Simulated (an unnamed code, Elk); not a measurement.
Band table of YSe

```
CELL_PARAMETERS angstrom
0.00000 2.87500 2.87500
2.87500 0.00000 2.87500
2.87500 2.87500 0.00000
ATOMIC_POSITIONS crystal
Y 0.00000 0.00000 0.00000
Se 0.50000 0.50000 0.50000
```

Atom numbers follow the list: Y1, Se2.

The cell is COD entry 1527462, as deposited and not checked against the literature; nothing was relaxed.

Spin polarisation is left out, and whether a magnetic state lies lower isn't shown here.

These are results of DFT, PBE, all-electron APW+lo, Dirac cores, scalar-relativistic bands in Elk 11.2.3 with local patches, not measurements.

Numerical set-up: a Γ-centred 8×8×8 k mesh, Fermi–Dirac smearing of 0.0136 eV, R·Kmax = 8 on the mean sphere radius, lmax = 10, no spin polarisation; the unnamed code's LAPW agrees with Elk's plain run of this crystal in finding no gap (where the two part, Elk's levels and gaps are left out).

Path points, in fractions of the reciprocal vectors: Γ (0.000, 0.000, 0.000), X (0.500, 0.000, 0.500), U (0.625, 0.250, 0.625), K (0.375, 0.375, 0.750), L (0.500, 0.500, 0.500), W (0.500, 0.250, 0.750). Levels in eV from the Fermi level; bands 10 to 23, counted from the lowest band of the run. The gap is zero.

```
# k(1/Å) point b10 b11 b12 b13 b14 b15 b16 b17 b18 b19 b20 b21 b22 b23
0.000 Γ -15.12 -3.01 -3.01 -3.01 -0.18 -0.18 -0.18 0.59 0.59 0.71 6.30 12.08 12.08 12.08
0.052 - -15.11 -3.09 -3.02 -3.02 -0.19 -0.15 -0.15 0.60 0.64 0.78 6.33 11.95 11.95 12.09
0.104 - -15.09 -3.30 -3.06 -3.06 -0.24 -0.05 -0.05 0.61 0.69 1.06 6.42 11.64 11.64 12.11
0.156 - -15.06 -3.59 -3.13 -3.13 -0.32 0.09 0.09 0.64 0.73 1.49 6.58 11.25 11.25 12.15
0.208 - -15.01 -3.91 -3.20 -3.20 -0.42 0.28 0.28 0.67 0.79 2.01 6.78 10.85 10.85 11.75
0.260 - -14.96 -4.24 -3.28 -3.28 -0.54 0.51 0.51 0.72 0.86 2.60 7.03 10.45 10.45 11.04
0.312 - -14.90 -4.56 -3.37 -3.37 -0.68 0.77 0.77 0.77 0.95 3.22 7.32 10.06 10.06 10.32
0.364 - -14.84 -4.85 -3.45 -3.45 -0.82 0.83 1.05 1.05 1.06 3.86 7.64 9.61 9.70 9.70
0.416 - -14.78 -5.10 -3.53 -3.53 -0.96 0.90 1.17 1.33 1.33 4.51 7.98 8.90 9.38 9.38
0.468 - -14.72 -5.32 -3.59 -3.59 -1.11 0.97 1.30 1.63 1.63 5.15 8.20 8.32 9.09 9.09
0.520 - -14.66 -5.49 -3.65 -3.65 -1.25 1.05 1.44 1.91 1.91 5.76 7.52 8.67 8.86 8.86
0.572 - -14.62 -5.61 -3.71 -3.71 -1.38 1.13 1.59 2.19 2.19 6.30 6.89 8.70 8.70 9.01
0.624 - -14.58 -5.69 -3.75 -3.75 -1.51 1.21 1.75 2.44 2.44 6.22 6.83 8.60 8.60 9.32
0.676 - -14.55 -5.74 -3.78 -3.78 -1.62 1.29 1.91 2.65 2.65 5.65 7.21 8.60 8.60 9.61
0.728 - -14.53 -5.74 -3.81 -3.81 -1.73 1.37 2.07 2.82 2.82 5.11 7.49 8.67 8.67 9.86
0.781 - -14.52 -5.71 -3.83 -3.83 -1.82 1.44 2.22 2.95 2.95 4.62 7.65 8.85 8.85 10.07
0.833 - -14.52 -5.66 -3.84 -3.84 -1.90 1.51 2.35 3.04 3.04 4.20 7.72 9.11 9.11 10.24
0.885 - -14.52 -5.60 -3.85 -3.85 -1.97 1.57 2.46 3.10 3.10 3.86 7.72 9.44 9.44 10.38
0.937 - -14.52 -5.54 -3.86 -3.86 -2.02 1.61 2.51 3.13 3.13 3.61 7.68 9.85 9.85 10.48
0.989 - -14.53 -5.48 -3.87 -3.87 -2.06 1.65 2.52 3.15 3.15 3.47 7.63 10.29 10.29 10.55
1.041 - -14.53 -5.45 -3.87 -3.87 -2.08 1.67 2.50 3.15 3.15 3.41 7.59 10.60 10.74 10.74
1.093 X -14.53 -5.43 -3.87 -3.87 -2.09 1.68 2.48 3.15 3.15 3.40 7.58 10.61 10.99 10.99
1.141 - -14.53 -5.43 -3.91 -3.88 -2.05 1.71 2.52 3.15 3.15 3.40 7.56 10.44 10.98 11.13
1.189 - -14.51 -5.42 -4.04 -3.91 -1.93 1.79 2.61 3.12 3.13 3.38 7.50 10.15 10.96 11.35
1.238 - -14.50 -5.41 -4.22 -3.97 -1.76 1.93 2.76 3.07 3.09 3.37 7.42 9.82 10.91 11.34
1.286 - -14.47 -5.39 -4.44 -4.04 -1.55 2.11 2.92 3.01 3.04 3.39 7.32 9.47 10.85 11.07
1.334 - -14.45 -5.37 -4.67 -4.12 -1.32 2.34 2.93 2.97 3.02 3.51 7.22 9.10 10.75 10.84
1.382 - -14.41 -5.34 -4.90 -4.21 -1.06 2.60 2.83 2.88 3.01 3.76 7.11 8.73 10.61 10.64
1.431 - -14.38 -5.30 -5.12 -4.30 -0.79 2.72 2.78 2.90 2.95 4.07 7.02 8.36 10.43 10.48
1.479 U -14.35 -5.33 -5.26 -4.39 -0.50 2.59 2.67 2.87 3.23 4.39 6.95 8.02 10.19 10.35
1.531 - -14.34 -5.41 -5.23 -4.43 -0.38 2.42 2.72 2.85 3.28 4.56 6.93 7.92 9.96 10.43
1.582 - -14.33 -5.47 -5.19 -4.49 -0.22 2.18 2.75 2.89 3.26 4.86 6.94 7.83 9.62 10.51
1.633 - -14.32 -5.53 -5.15 -4.56 -0.02 1.91 2.75 2.95 3.21 5.22 6.96 7.76 9.23 10.58
1.685 - -14.31 -5.58 -5.10 -4.63 0.22 1.63 2.74 3.01 3.15 5.59 6.99 7.71 8.83 10.64
1.736 - -14.30 -5.61 -5.05 -4.70 0.48 1.34 2.73 3.06 3.10 5.91 7.04 7.70 8.44 10.68
1.788 - -14.30 -5.62 -5.01 -4.75 0.76 1.05 2.73 3.07 3.08 6.10 7.08 7.75 8.14 10.70
1.839 - -14.30 -5.62 -5.01 -4.75 0.76 1.05 2.73 3.07 3.08 6.10 7.08 7.75 8.14 10.70
1.891 - -14.30 -5.61 -5.05 -4.70 0.48 1.34 2.73 3.06 3.10 5.91 7.04 7.70 8.44 10.68
1.942 - -14.31 -5.58 -5.10 -4.63 0.22 1.63 2.74 3.01 3.15 5.59 6.99 7.71 8.83 10.64
1.994 - -14.32 -5.53 -5.15 -4.56 -0.02 1.91 2.75 2.95 3.21 5.22 6.96 7.76 9.23 10.58
2.045 - -14.33 -5.47 -5.19 -4.49 -0.22 2.18 2.75 2.89 3.26 4.86 6.94 7.83 9.62 10.51
2.097 - -14.34 -5.41 -5.23 -4.43 -0.38 2.42 2.72 2.85 3.28 4.56 6.93 7.92 9.96 10.43
2.148 K -14.35 -5.33 -5.26 -4.39 -0.50 2.59 2.67 2.87 3.23 4.39 6.95 8.02 10.19 10.35
2.201 - -14.31 -5.55 -5.21 -4.48 -0.16 2.44 2.52 2.76 3.61 4.71 6.89 7.69 9.88 10.25
2.254 - -14.28 -5.73 -5.14 -4.56 0.19 2.28 2.36 2.63 4.01 4.93 6.86 7.47 9.51 10.18
2.306 - -14.26 -5.89 -5.07 -4.63 0.57 2.10 2.19 2.50 4.42 4.98 6.86 7.42 9.11 10.15
2.359 - -14.25 -6.01 -4.99 -4.68 0.96 1.92 2.01 2.37 4.84 4.84 6.89 7.54 8.68 10.16
2.412 - -14.24 -6.09 -4.91 -4.71 1.35 1.74 1.82 2.23 4.57 5.23 6.95 7.73 8.25 10.19
2.464 - -14.26 -6.13 -4.81 -4.73 1.56 1.63 1.72 2.11 4.24 5.57 7.03 7.88 7.90 10.25
2.517 - -14.28 -6.12 -4.72 -4.70 1.38 1.44 1.86 2.18 3.93 5.74 7.14 7.67 7.95 10.33
2.570 - -14.32 -6.08 -4.69 -4.59 1.20 1.26 1.76 2.39 3.71 5.65 7.27 7.73 7.88 10.44
2.622 - -14.37 -5.99 -4.65 -4.46 1.03 1.08 1.62 2.40 3.69 5.33 7.40 7.73 8.03 10.56
2.675 - -14.43 -5.87 -4.58 -4.33 0.86 0.90 1.49 2.20 3.82 4.90 7.54 7.57 8.45 10.69
2.728 - -14.50 -5.70 -4.49 -4.19 0.70 0.74 1.36 1.92 3.92 4.42 7.51 7.67 8.92 10.84
2.780 - -14.57 -5.50 -4.38 -4.05 0.56 0.59 1.24 1.62 3.87 3.93 7.60 7.76 9.42 10.85
2.833 - -14.65 -5.27 -4.25 -3.90 0.42 0.45 1.13 1.32 3.45 3.67 7.77 7.88 9.93 10.54
2.886 - -14.73 -5.01 -4.10 -3.75 0.30 0.32 1.03 1.04 2.98 3.34 7.69 8.29 10.39 10.46
2.938 - -14.81 -4.72 -3.94 -3.61 0.19 0.20 0.79 0.94 2.52 2.94 7.52 8.80 10.40 10.98
2.991 - -14.89 -4.42 -3.77 -3.47 0.09 0.10 0.57 0.85 2.09 2.50 7.28 9.36 10.55 11.49
3.044 - -14.95 -4.11 -3.59 -3.34 0.01 0.02 0.37 0.78 1.69 2.05 7.03 9.94 10.78 11.74
3.097 - -15.01 -3.80 -3.42 -3.23 -0.06 -0.05 0.20 0.72 1.34 1.63 6.79 10.53 11.06 11.86
3.149 - -15.06 -3.50 -3.26 -3.14 -0.11 -0.11 0.05 0.68 1.03 1.25 6.58 11.09 11.38 11.96
3.202 - -15.09 -3.25 -3.13 -3.07 -0.15 -0.15 -0.06 0.64 0.80 0.95 6.43 11.58 11.70 12.03
3.255 - -15.11 -3.07 -3.04 -3.02 -0.17 -0.17 -0.15 0.61 0.65 0.77 6.33 11.94 11.97 12.07
3.307 Γ -15.12 -3.01 -3.01 -3.01 -0.18 -0.18 -0.18 0.59 0.59 0.71 6.30 12.08 12.08 12.08
3.357 - -15.11 -3.06 -3.03 -3.03 -0.16 -0.16 -0.16 0.63 0.63 0.76 6.33 11.94 12.03 12.03
3.407 - -15.09 -3.21 -3.10 -3.10 -0.13 -0.12 -0.12 0.72 0.72 0.90 6.41 11.60 11.88 11.88
3.457 - -15.06 -3.43 -3.20 -3.20 -0.10 -0.06 -0.06 0.88 0.88 1.12 6.55 11.18 11.63 11.63
3.506 - -15.02 -3.70 -3.33 -3.33 -0.06 0.02 0.02 1.09 1.09 1.41 6.74 10.74 11.31 11.31
3.556 - -14.97 -3.99 -3.47 -3.47 -0.03 0.12 0.12 1.34 1.34 1.74 6.95 10.31 10.94 10.94
3.606 - -14.90 -4.29 -3.62 -3.62 0.01 0.24 0.24 1.63 1.63 2.10 7.17 9.94 10.54 10.54
3.656 - -14.83 -4.60 -3.78 -3.78 0.06 0.37 0.37 1.94 1.94 2.46 7.35 9.68 10.11 10.11
3.706 - -14.76 -4.90 -3.93 -3.93 0.12 0.52 0.52 2.28 2.28 2.81 7.43 9.58 9.66 9.66
3.755 - -14.68 -5.19 -4.07 -4.07 0.19 0.69 0.69 2.63 2.63 3.14 7.40 9.21 9.21 9.70
3.805 - -14.59 -5.47 -4.21 -4.21 0.28 0.87 0.87 2.99 2.99 3.40 7.31 8.76 8.76 9.98
3.855 - -14.51 -5.72 -4.33 -4.33 0.39 1.06 1.06 3.35 3.35 3.58 7.25 8.32 8.32 10.36
3.905 - -14.42 -5.96 -4.45 -4.45 0.52 1.25 1.25 3.64 3.72 3.72 7.28 7.89 7.89 10.79
3.955 - -14.34 -6.17 -4.55 -4.55 0.67 1.46 1.46 3.58 4.08 4.08 7.43 7.48 7.48 11.24
4.005 - -14.27 -6.36 -4.63 -4.63 0.84 1.66 1.66 3.43 4.42 4.42 7.10 7.10 7.67 11.66
4.054 - -14.21 -6.51 -4.70 -4.70 1.03 1.85 1.85 3.21 4.74 4.74 6.75 6.75 7.98 11.41
4.104 - -14.16 -6.64 -4.76 -4.76 1.23 2.02 2.02 2.96 5.03 5.03 6.43 6.43 8.31 11.18
4.154 - -14.12 -6.73 -4.80 -4.80 1.44 2.16 2.16 2.70 5.28 5.28 6.16 6.16 8.60 11.00
4.204 - -14.09 -6.78 -4.82 -4.82 1.64 2.26 2.26 2.47 5.50 5.50 5.94 5.94 8.82 10.89
4.254 L -14.09 -6.80 -4.83 -4.83 1.74 2.29 2.29 2.36 5.63 5.63 5.80 5.80 8.90 10.85
4.305 - -14.09 -6.79 -4.83 -4.83 1.69 2.28 2.35 2.36 5.49 5.50 5.94 5.94 8.83 10.86
4.357 - -14.10 -6.75 -4.84 -4.82 1.58 2.23 2.35 2.52 5.29 5.32 6.14 6.14 8.65 10.89
4.408 - -14.11 -6.70 -4.85 -4.80 1.46 2.11 2.38 2.72 5.08 5.14 6.34 6.35 8.44 10.92
4.460 - -14.13 -6.62 -4.87 -4.78 1.34 1.95 2.42 2.93 4.85 4.99 6.54 6.57 8.24 10.95
4.511 - -14.15 -6.52 -4.89 -4.76 1.24 1.78 2.48 3.13 4.59 4.87 6.71 6.80 8.07 10.96
4.563 - -14.17 -6.41 -4.91 -4.74 1.15 1.60 2.55 3.28 4.32 4.83 6.85 7.05 7.95 10.93
4.614 - -14.20 -6.28 -4.93 -4.72 1.07 1.42 2.62 3.36 4.03 4.90 6.96 7.29 7.87 10.87
4.666 - -14.22 -6.13 -4.95 -4.70 1.01 1.26 2.70 3.35 3.74 5.09 7.03 7.54 7.82 10.80
4.717 - -14.25 -5.98 -4.97 -4.70 0.95 1.13 2.77 3.28 3.46 5.36 7.06 7.76 7.80 10.72
4.769 - -14.27 -5.83 -4.99 -4.71 0.92 1.02 2.82 3.19 3.22 5.69 7.08 7.79 7.95 10.67
4.820 - -14.29 -5.67 -5.00 -4.74 0.89 0.94 2.77 3.09 3.09 6.04 7.08 7.77 8.07 10.68
4.872 - -14.31 -5.51 -5.02 -4.79 0.87 0.89 2.60 3.01 3.09 6.40 7.08 7.75 8.08 10.80
4.923 - -14.32 -5.35 -5.03 -4.87 0.86 0.86 2.45 2.94 3.13 6.75 7.08 7.73 7.99 11.04
4.975 - -14.33 -5.21 -5.03 -4.96 0.85 0.85 2.34 2.90 3.16 7.06 7.08 7.72 7.83 11.39
5.026 W -14.33 -5.12 -5.03 -5.03 0.85 0.85 2.30 2.89 3.17 7.08 7.22 7.72 7.72 11.79
5.076 - -14.34 -5.11 -5.10 -4.95 0.49 1.20 2.29 2.90 3.17 6.52 7.55 7.79 7.91 11.72
5.126 - -14.35 -5.18 -5.04 -4.85 0.13 1.55 2.25 2.94 3.17 5.89 7.41 8.14 8.39 11.62
5.175 - -14.37 -5.24 -4.94 -4.74 -0.23 1.88 2.21 2.99 3.17 5.29 7.32 8.39 8.97 11.54
5.225 - -14.39 -5.29 -4.81 -4.62 -0.57 2.15 2.18 3.04 3.16 4.71 7.26 8.66 9.49 11.47
5.275 - -14.42 -5.33 -4.65 -4.49 -0.89 2.09 2.44 3.09 3.16 4.19 7.26 8.94 9.94 11.43
5.324 - -14.45 -5.36 -4.47 -4.36 -1.20 2.02 2.67 3.11 3.16 3.74 7.29 9.24 10.31 11.43
5.374 - -14.47 -5.39 -4.30 -4.22 -1.48 1.95 2.85 3.04 3.16 3.45 7.35 9.54 10.58 11.48
5.424 - -14.50 -5.41 -4.13 -4.09 -1.72 1.87 2.83 2.99 3.16 3.38 7.43 9.85 10.78 11.58
5.473 - -14.51 -5.42 -3.99 -3.98 -1.91 1.78 2.63 3.08 3.16 3.38 7.50 10.15 10.90 11.39
5.523 - -14.53 -5.43 -3.90 -3.90 -2.04 1.71 2.52 3.14 3.16 3.40 7.56 10.44 10.97 11.14
5.573 X -14.53 -5.43 -3.87 -3.87 -2.09 1.68 2.48 3.15 3.15 3.40 7.58 10.61 10.99 10.99
```

Wall times with 2 atoms in the input: unnamed code, 13 s, on one thread (processor not recorded). The unnamed code was a development build.
